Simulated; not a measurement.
Crystal: HfO2.

```xyz
6
Lattice="3.5580 0.0000 0.0000 0.0000 3.5580 0.0000 0.0000 0.0000 5.1719" Properties=species:S:1:pos:R:3 pbc="T T T"
Hf    0.0000    0.0000    0.0000
Hf    1.7790    1.7790    2.5859
O     0.0000    1.7790    1.0199
O     1.7790    0.0000    1.5660
O     1.7790    0.0000    4.1519
O     0.0000    1.7790    3.6059
```

Measurements of this composition are mostly on another form, of space group No. 14.

Program: an electronic-structure code. Alike in all runs: task band structure; potentials or basis all-electron LAPW, scalar-relativistic; no spin polarisation; cell as given; k mesh 8 × 8 × 5; cutoff (eV) 409; smearing fermi-dirac 0.05 eV; basis error allowed 0.002 eV/atom.

Problem. Order these runs on this cell by their band gap on the k mesh, lowest first.
A. level PBE
B. level LDA
C. level r2SCAN

Solution. B (4.56 eV), A (4.77 eV), C (5.31 eV).

Caveats: spin-orbit coupling is left out, which moves the levels of the heavy elements.

Timing: 3 timed runs behind this (inputs of 6 atoms) took 20 to 21 s of wall time each, on 4 threads of Intel Xeon 6975P-C (Granite Rapids). The hosts were shared, so the times are rough. The program was a development build.
